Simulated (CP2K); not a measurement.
TlF in CP2K: the effect of functional

TlF:

```
Tl F
1.0
     4.07416    0.00000    0.00000
     0.52241    4.04053    0.00000
    -2.29829   -2.02027    2.68983
Tl F
1 1
Cartesian
  0.0000 0.0000 0.0000
  2.2983 2.0203 0.0000
```

Alike in all runs:

| Item | Value |
| --- | --- |
| Program | CP2K 2026.2 |
| Task | single point |
| Potentials or basis | POTENTIAL_UZH Tl GTH-PBE-q13, F GTH-PBE-q7; TZVP-MOLOPT-PBE-GTH basis |
| Density cutoff | 14966 eV |
| k mesh | 10 × 10 × 10 |
| Occupations | fermi-dirac, width 0.05 eV |
| Spin | no spin polarisation |

| functional | gap on the mesh (eV) | pressure (GPa) |
| --- | --- | --- |
| PBE | ? | ? |
| LDA | 1.75 | -2.4 |
| PBEsol | 1.85 | -0.1 |
| WC | 1.85 | -0.2 |
| OLYP | 2.54 | 6.7 |
| optB88-vdW | 2.02 | 1.4 |
| r2SCAN | 2.41 | 0.2 |

What does the run with functional PBE give?

gap on the mesh 2.00 eV; pressure 2.7 GPa.

Caveats: spin-orbit coupling is left out, which as a rule narrows the gap of such compounds by several tenths of an eV; the basis of atomic orbitals isn't converged, which shifts pressures, moduli and gaps; the potentials were made for another functional, which shifts forces and pressure (some runs).

A k mesh can miss the band edges.

Wall time of the runs with 2 atoms in the input: LDA single point, 84 s; PBE single point, 86 s; PBEsol single point, 87 s; WC single point, 87 s; optB88-vdW single point, 91 s; OLYP single point, 95 s; r2SCAN single point, 2.9 min. They ran on one thread of Arm Neoverse V1. Each time covers all that its run computed. The hosts were shared with other jobs, which can slow a run.
